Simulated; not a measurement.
Runs of the program on Ge. The structure is cubic, space group Fd-3m (No. 227). The conventional cell has a = 5.658 Å, b = 5.658 Å, c = 5.658 Å, α = 90.00°, β = 90.00°, γ = 90.00°. Around Ge (site symmetry -43m) lie 4 Ge at 2.45 Å.

```tsv
task	level	potentials or basis	spin	cell	k mesh	cutoff (eV)	smearing	basis error allowed	mesh quality	gap on the mesh (eV)	pressure (GPa)	relaxed volume (Å³/atom)
single point	PBE	all-electron LAPW, scalar-relativistic	off	as given	8 × 8 × 8	316	gaussian 0.021 eV	0.001 eV/atom	not flagged	0.04	3.6	-
single point	PBE	all-electron LAPW, scalar-relativistic	off	as given	4 × 4 × 4	267	fermi-dirac 0.03 eV	0.004 eV/atom	coarse	none	(b)	-
phonons	PBE	all-electron LAPW, scalar-relativistic	off	as given	6 × 6 × 6	341	fermi-dirac 0.05 eV	0.001 eV/atom	coarse	none	-	-
single point	PBE	all-electron LAPW, scalar-relativistic	off	as given	8 × 8 × 8	316	gaussian 0.022 eV	0.001 eV/atom	not flagged	0.04	3.6	-
single point	PBE	all-electron LAPW, scalar-relativistic	off	as given	8 × 8 × 8	316	gaussian 0.026 eV	0.001 eV/atom	not flagged	0.04	3.6	-
relaxation of cell and atoms	PBEsol+D4	all-electron LAPW, scalar-relativistic	off	relaxed	8 × 8 × 8	-	fermi-dirac 0.05 eV	0.001 eV/atom	not flagged	-	0.0	(a)
single point	PBE	all-electron LAPW, scalar-relativistic	off	as given	8 × 8 × 8	316	gaussian 0.013 eV	0.001 eV/atom	not flagged	0.04	3.6	-
single point	PBE	all-electron LAPW, scalar-relativistic	off	as given	8 × 8 × 8	316	gaussian 0.025 eV	0.001 eV/atom	not flagged	0.04	3.6	-
relaxation of cell and atoms	RPBE	all-electron LAPW, relativistic spinors	SOC, no magnetisation	relaxed	6 × 6 × 6	-	tetrahedron	0.001 eV/atom	coarse	none	0.0	24.60
single point	PBE	all-electron LAPW, scalar-relativistic	off	as given	8 × 8 × 8	316	gaussian 0.027 eV	0.001 eV/atom	not flagged	0.04	3.6	-
single point	PBE	all-electron LAPW, scalar-relativistic	off	as given	4 × 4 × 4	267	fermi-dirac 0.02 eV	0.004 eV/atom	coarse	0.04	4.1	-
atomic charges	r2SCAN	all-electron LAPW, scalar-relativistic	off	as given	8 × 8 × 8	316	gaussian 0.05 eV	0.001 eV/atom	not flagged	0.45	0.7	-
```

Estimate the missing entries.

(a) 22.44; (b) 4.2.

Caveats: some runs use coarse meshes; the k mesh is thin for a metal, which can move the energy by tens of meV per atom (some runs); this crystal is a semiconductor, whose small gap the functional closes, so the metal is an error of the method (some runs); a metal's response needs a denser mesh (some runs); with tetrahedron occupations forces and stress needn't match the slope of the energy (some runs).

A k mesh can miss the band edges, and rows without SOC leave out spin-orbit coupling on Ge.

A gap of «none» marks a metal or a gap under the smearing width.

Timing: 12 timed runs behind this took 2.5 s to 1.8 min of wall time each (median 15 s), on one thread of Arm Neoverse N1 or Intel Xeon 6975P-C (Granite Rapids). Among them: PBE single point (8 runs, 2 atoms), 2.5 to 15 s each; PBEsol+D4 cell relaxation (2 atoms), 13 s; PBE phonon run, 19 s; RPBE cell relaxation with spin-orbit coupling (2 atoms), 1.8 min. Launch command: `dft run input.yaml --threads 1 --pin off --max-ram 3072MiB --backend cpu --events-out ev --progress --plain --runs-dir out`. The times give a sense of scale, and aren't a controlled comparison. The hosts were shared, so the times are rough. The program was a development build.
